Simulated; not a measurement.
# NaVS2: the effect of Hubbard term

Crystal: NaVS2.

```
CELL_PARAMETERS angstrom
1.79930 1.03883 6.46105
-1.79930 1.03883 6.46105
0.00000 -2.07765 6.46105
ATOMIC_POSITIONS crystal
V 0.00000 0.00000 0.00000
S 0.73562 0.73562 0.73562
S 0.26438 0.26438 0.26438
Na 0.50000 0.50000 0.50000
```

The cell comes from a database or a generator and needn't be the stable form of this composition.

Alike in all runs:

| Property | Result |
| --- | --- |
| Program | unnamed code |
| Task | band structure |
| Functional | r2SCAN |
| Potentials or basis | built-in PAW |
| Cutoff | 500 eV (not typed: the program's choice for these potentials) |
| k mesh | 9 × 9 × 9 |
| Occupations | fermi-dirac, width 0.05 eV |
| Spin | collinear spin, ferromagnetic start |
| Starting moments | [2.0, 0.0, 0.0, 0.0] μB |
| Path | [["G", "L", "B1"], ["B", "Z", "G", "X"], ["Q", "F", "P1", "Z"], ["L", "P"]] |
| Points for each segment of the path | 14 |
| Hubbard projectors | ortho-atomic (the default) |
| Double counting | fll (the default) |

**Question.** One run gave: gap on the mesh 1.75 eV; pressure 2.8 GPa; largest force 0.19 eV/Å. Which Hubbard term did it use?
A. V d U = 1 eV
B. V d U = 6 eV
C. none
D. V d U = 3 eV
E. V d U = 5 eV

**Answer.** D.

```csv
Hubbard term,gap on the mesh (eV),pressure (GPa),largest force (eV/Å)
none,0.23,0.0,0.03
V d U = 1 eV,0.92,1.1,0.04
V d U = 2 eV,1.40,2.0,0.11
V d U = 3 eV,1.75,2.8,0.19
V d U = 4 eV,2.05,3.5,0.27
V d U = 5 eV,2.26,4.3,0.35
V d U = 6 eV,2.24,5.0,0.43
V d U = 8 eV,none,11.1,1.54
```

Caveats: the magnetic or orbital state may not be the lowest; the PAW data sets come from PBE, with cores solved anew for the run's functional, which leaves a small shift of forces and pressure; forces of over 1 eV/Å show positions far from the minimum, so gaps and moduli don't describe the material at rest (some runs).

A k mesh can miss the band edges.

A gap of «none» marks a metal or a gap under the smearing width.

Wall time of the runs with 4 atoms in the input: r2SCAN band structure, 48 s; r2SCAN+U band structure (7 runs), 2.7 to 4.1 min each. They ran on 2 threads of Arm Neoverse V2. Launch command: `dft run input.yaml --threads 2 --pin off --max-ram 5632MiB --backend cpu --events-out ev --progress --plain --runs-dir out`. Each time covers all that its run computed. The hosts were shared, so the times are rough. The program was a development build.
